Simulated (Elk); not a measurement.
**Ag: equation of state with PBEsol**

Ag:

```
Ag
1.0
     2.93000    0.00000    0.00000
    -1.46500    2.53745    0.00000
     0.00000    0.00000    4.79000
Ag
2
Direct
  0.66667 0.33333 0.75000
  0.33333 0.66667 0.25000
```

This isn't the form of Ag at room conditions, which is fcc.

- Program: Elk 11.2.3 (patched build)
- Task: equation of state
- Functional: PBEsol
- Potentials or basis: APW+lo converged
- rgkmax: 10
- k mesh: 10 × 10 × 6
- Occupations: fermi-dirac, width 0.05 eV
- Spin: no spin polarisation
- Muffin-tin radii: Ag 2.6 bohr
- gmaxvr: 20
- lmaxapw: 10
- lmaxo: 10
- nrmtscf: 1.5
- nxlo: 2
- lorbcnd: yes
- nempty: 8
- epspot: 1e-06
- epsengy: 1e-05
- maxscl: 120
- tforce: yes

The equilibrium volume is 16.71 Å³/atom (rough: see the caveat) and the bulk modulus at fixed shape and positions is 117 GPa (rough).

Energy against volume, from the lowest point:
```
volume (Å³/atom)  energy (meV/atom)
          16.738               0.00
          17.094               2.99
          17.450              10.78
          17.806              22.66
          18.162              38.17
          18.518              56.74
          18.875              77.98
```

All runs of the series together: 7.1 min on 2 threads of AMD EPYC 7R13 Processor (Zen 3), on a shared host.

Caveat: the minimum lies near or beyond the end of the volumes run; the cell was scaled at fixed shape and fractional positions, which overstates the stiffness of a crystal with free parameters, most of all of layers and chains.
